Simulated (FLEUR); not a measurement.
SiC (Moissanite 3C):

```
CELL_PARAMETERS angstrom
0.00000 2.17900 2.17900
2.17900 0.00000 2.17900
2.17900 2.17900 0.00000
ATOMIC_POSITIONS crystal
Si 0.00000 0.00000 0.00000
C 0.75000 0.75000 0.75000
```

Base run:

| Property | Result |
| --- | --- |
| Program | FLEUR MaX-R8.1 (later development tree) |
| Functional | SCAN |
| Potentials or basis | all-electron |
| Basis | FLAPW |
| Kmax | 5.54 1/bohr |
| k mesh | 10 × 10 × 10 |
| Occupations | fermi-dirac, width 0.05 eV |
| Spin | no spin polarisation |

Its results: band gap on the k mesh 1.70 eV, indirect (least direct gap 5.04 eV).

The run is repeated on the same cell with these changes: functional from SCAN to WC. What comes out?

Band gap on the k mesh 1.28 eV, indirect (least direct gap 4.48 eV).

SCAN gives the wider gap, since meta-GGAs in the generalised Kohn-Sham scheme recover part of the derivative discontinuity.

Caveats: the meta-GGA is that of a development version, with a GGA for the radial functions and cores and without core tails (some runs).

Not every run made on this cell is shown here.

Wall time of the runs with 2 atoms in the input: WC band structure, 55 s on one thread of Intel Xeon Platinum 8488C (Sapphire Rapids); SCAN band structure, 1.7 min on one thread of Arm Neoverse V1. This isn't a like-for-like benchmark. The hosts were shared with other jobs, which can slow a run.
